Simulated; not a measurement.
# K2Te: a single-point run

Aim: a sound single-point run of K2Te. The structure is shown as the input types it.

Computed with an electronic-structure code (density functional or hybrid calculation with the settings of its input, plane waves (as first typed), unless a step's input says otherwise).

4 further runs of the same task are left out: 1 for a known fault of the program, 3 that didn't finish.

**1. The structure to begin with**

Symmetry: Fm-3m, No. 225, cubic system. Conventional cell: a = 8.182 Å, b = 8.182 Å, c = 8.182 Å, α = 90.00°, β = 90.00°, γ = 90.00°. K (site symmetry -43m) is surrounded by 4 Te at 3.54 Å. Te (site symmetry m-3m) is surrounded by 8 K at 3.54 Å.

As a file:

```
K Te
1.0
     0.00000    4.09087    4.09087
     4.09087    0.00000    4.09087
     4.09087    4.09087    0.00000
K Te
2 1
Direct
  0.25000 0.25000 0.25000
  0.75000 0.75000 0.75000
  0.00000 0.00000 0.00000
```

**2. The calculation**

Input file input.yaml:

```yaml
crystal:
  lattice:
    - [0.0, 4.0908710081, 4.0908710081]
    - [4.0908710081, 0.0, 4.0908710081]
    - [4.0908710081, 4.0908710081, 0.0]
  atoms:
    - { symbol: K, position: [0.25, 0.25, 0.25] }
    - { symbol: K, position: [0.75, 0.75, 0.75] }
    - { symbol: Te, position: [0.0, 0.0, 0.0] }
kpoints:
  mp_grid: { grid: [4, 4, 4] }
hamiltonian:
  xc: pbe
scf:
  occupations: { method: fixed }
  n_extra_bands: 4
  max_iter: 77
output:
  forces: true
  stress: true
  eigenvalues: true
basis:
  ecutwfc: 120
```

Run with:

```console
dft run input.yaml --threads 4 --pin off --max-ram 3686MiB --backend cpu --events-out ev --progress --plain --runs-dir out
```

Q: Will this input give a usable result? If not, why, and what should change?

The program finished normally, with warnings (cutoff below recommended). Its log warns: «basis.ecutwfc = 120 eV is below the records' recommended 420 eV ...»

Look at the input: basis.ecutwfc is 120. The basis cutoff is far too low: the plane waves can't represent the orbitals near the cores. The potentials' recommended cutoff is 420 eV.

The test: delete basis.ecutwfc (the default then holds).

Of two timed runs behind this (inputs of 3 atoms), the shorter needed 0.26 s of wall time and the longer 0.46 s, on 4 threads (processor not recorded). Among them: PBE single point, 0.46 s. The program was a development build.
